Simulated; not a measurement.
Theory: DFT PBE, scalar-relativistic, plane waves, PAW. All cells share a 420 eV cutoff and Γ-centred k meshes spaced about 0.3 Å⁻¹ or finer (0.25 for metals, 2π included). No spin polarisation in the final relaxations.

These are static total energies at zero pressure. All come from trial cells, and lower structures may exist.

Problem. Order these relaxed structures of BeSe by energy, lowest first, with the energy over the lowest of them.
A.

```
Be Se
1.0
     0.00000    2.58940    2.58940
     2.58940    0.00000    2.58940
     2.58940    2.58940    0.00000
Be Se
1 1
Direct
  0.50000 0.50000 0.50000
  0.25000 0.25000 0.25000
```

B.

```
Be Se
1.0
     6.47904    0.00000    0.00000
     0.00000    3.71114    0.00000
     0.00000    0.00000    6.35731
Be Se
4 4
Direct
  0.85664 0.75000 0.09248
  0.14336 0.25000 0.90752
  0.35664 0.75000 0.40752
  0.64336 0.25000 0.59248
  0.20857 0.75000 0.09174
  0.79143 0.25000 0.90826
  0.70857 0.75000 0.40826
  0.29143 0.25000 0.59174
```

Solution. A (0 meV/atom), B (104 meV/atom). Forms: A zinc blende type, F-43m; B Pnma. Counting Se atoms around Be (those within 1.25 times the shortest such distance or 1.15 times the sum of covalent radii, 1.27 where that leaves under three): A has Be 4; B has Be 4.

With atoms moved at random, F-43m came back. Without a clear test, and held by symmetry: Pnma. The F-43m cell has the structure into which a cell as deposited in COD relaxes. Some candidate types were left out of the draw beforehand, so a known form may be missing.

Time and hardware: 6 of the runs behind this (PBE cell relaxation; inputs of 2 to 8 atoms) took 3.1 s to 2 min of wall time each (median 23 s), on one thread of Intel Xeon Platinum 8259CL (Skylake/Cascade Lake). Launch command: `dft run input.yaml --threads 1 --pin off --max-ram 2560MiB --backend cpu --events-out ev --progress --plain --runs-dir out`. The hosts were shared with other jobs. The program was a development build.
